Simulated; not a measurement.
The system is Na2H2Pd.

```
Pd Na H
1.0
    -1.76289    1.76289    5.62685
     1.76289   -1.76289    5.62685
     1.76289    1.76289   -5.62685
Pd Na H
1 2 2
Direct
  0.00000 0.00000 0.00000
  0.35965 0.35965 0.00000
  0.64035 0.64035 0.00000
  0.14986 0.14986 0.00000
  0.85014 0.85014 0.00000
```

The cell comes from a database or a generator and needn't be the stable form of this composition.

| Property | Result |
| --- | --- |
| Program | unnamed code |
| Task | single point |
| Functional | PBE |
| Potentials or basis | built-in PAW |
| Cutoff | 420 eV (not typed: the program's choice for these potentials) |
| k mesh | 11 × 11 × 11 |
| Occupations | fermi-dirac, width 0.05 eV |
| Spin | no spin polarisation |

On this cell: pressure 1.5 GPa; largest force 0.050 eV/Å; band gap on the k mesh none (metal or under the smearing width).

The same run follows on a disturbed copy (atoms moved at random, drawn with an rms of 0.05 Å):

```xyz
5
Lattice="-1.7629 1.7629 5.6268 1.7629 -1.7629 5.6268 1.7629 1.7629 -5.6268" Properties=species:S:1:pos:R:3 pbc="T T T"
Pd    0.0501   -0.0260    0.0562
Na    0.0334   -0.0158    4.0365
Na   -0.0154   -0.0032    7.2166
H     0.0124   -0.0142    1.6974
H    -0.0051   -0.0289    9.5007
```

Q: What does the disturbed cell give?

A: The energy (extrapolated to zero smearing) moves by +12.3 meV/atom; pressure 1.0 GPa; largest force 1.079 eV/Å; band gap on the k mesh none (metal or under the smearing width).

Forces in eV/Å, atoms in the order of the input:
```
Pd  -0.230  0.052 -1.053
Na  -0.003 -0.015  0.015
Na   0.111 -0.039  0.047
H    0.031 -0.002  0.261
H    0.091  0.004  0.730
```

Stress tensor (GPa, compression positive):
```
 1.47 -0.02  0.02
-0.02  1.52 -0.05
 0.02 -0.05 -0.01
```

Of two timed runs behind this (PBE single point; inputs of 5 atoms), the shorter needed 5.1 s of wall time and the longer 74 s, on 2 threads of Arm Neoverse V2. Launch command: `dft run input.yaml --threads 2 --pin off --max-ram 5120MiB --backend cpu --events-out ev --progress --plain --runs-dir out`. The hosts were shared, and the program was a development build.
